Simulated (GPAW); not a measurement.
Runs of GPAW 26.7.0 on SnO2 (Cassiterite). The structure is tetragonal, space group P4_2/mnm (No. 136). The conventional cell has a = 4.738 Å, b = 4.738 Å, c = 3.187 Å, α = 90.00°, β = 90.00°, γ = 90.00°. Sn (site symmetry mmm) is surrounded by 6 O at 2.05 to 2.06 Å. Around O (site symmetry m2m) lie 3 Sn at 2.05 to 2.06 Å. 

```csv
task,level,potentials or basis,cell,k mesh,optimizer,fmax,max steps,eigensolver,data set,mesh quality,gap on the mesh (eV),pressure (GPa),V0 of scaled cells (Å³/atom),relaxed volume (Å³/atom),B0 (GPa),largest force (eV/Å)
relaxation of cell and atoms,revPBE+D3,"the program's PAW data sets (release 1.2.1) made for this functional, pw",relaxed,4 × 4 × 5,BFGS,0.01 eV/Å,60,-,-,coarse,(a),0.0,-,12.38,-,-
equation of state,vdW-DF-cx,"GPAW PAW data sets (gpaw-data 1.2.1), pw",as given,4 × 4 × 5,-,-,-,-,-,coarse,-,-,12.29,-,(b),-
relaxation of cell and atoms,PBEsol+D3,"PAW data sets generated in the run's folder for this functional, pw",relaxed,4 × 4 × 5,BFGS,0.02 eV/Å,60,-,-,coarse,1.12,0.0,-,11.98,-,0.01
relaxation of cell and atoms,RPBE,"the program's PAW data sets (release 1.2.1) made for this functional, pw",relaxed,4 × 4 × 5,LBFGS,0.02 eV/Å,60,-,-,coarse,0.65,0.1,-,12.80,-,0.01
relaxation of cell and atoms,SOGGA,"PAW data sets generated in the run's folder for this functional, pw",relaxed,4 × 4 × 5,FIRE,0.05 eV/Å,100,-,-,coarse,(d),0.4,-,12.04,-,0.03
relaxation of cell and atoms,BLYP,"PAW data sets generated in the run's folder for this functional, pw",relaxed,4 × 4 × 5,BFGS,0.05 eV/Å,40,davidson,-,coarse,0.57,0.3,-,12.77,-,0.03
single point,PBEsol,"PAW data sets generated in the run's folder for this functional, pw",as given,6 × 6 × 8,-,-,-,-,-,not flagged,1.21,3.2,-,-,-,(c)
equation of state,PBE,"JTH PAW 2.0, PBE, pw",as given,4 × 4 × 5,-,-,-,-,"O jth, Sn jth",coarse,-,-,12.53,-,182,-
```

Alike in all rows: no spin polarisation; cutoff (eV) 800; smearing fermi-dirac 0.05 eV.

Task: Estimate the missing entries.

Result: (a) 0.93; (b) 195; (c) 0.19; (d) 1.06.

Caveats: some runs use coarse meshes; spin-orbit coupling is left out, which moves the levels of the heavy elements (some runs); the real-space grid changes only in steps as the cell moves (some runs); an odd mesh through Γ misses points on the zone boundary, where band edges often lie (some runs); the cell was scaled at fixed shape and fractional positions, which overstates the stiffness of a crystal with free parameters, most of all of layers and chains (some runs); the PAW data sets were made with another functional, which shifts forces and pressure a little (some runs); the program truncates these outside data sets (some runs).

A k mesh can miss the band edges, and the runs leave out spin-orbit coupling on Sn.

Not every run made on this cell is shown here.

Cost: 8 timed runs behind this (inputs of 6 atoms) took 2.9 to 11 min of wall time each (median 6.7 min), on one thread of various AMD EPYC, Arm Neoverse and Intel Xeon processors. Of these: BLYP cell relaxation, 2.9 min; PBEsol+D3 cell relaxation, 3.4 min; PBE equation of state, 6.7 min; SOGGA cell relaxation, 6.8 min; revPBE+D3 cell relaxation, 8.9 min; RPBE cell relaxation, 11 min. This isn't a like-for-like benchmark. The hosts were shared, so the times are rough.
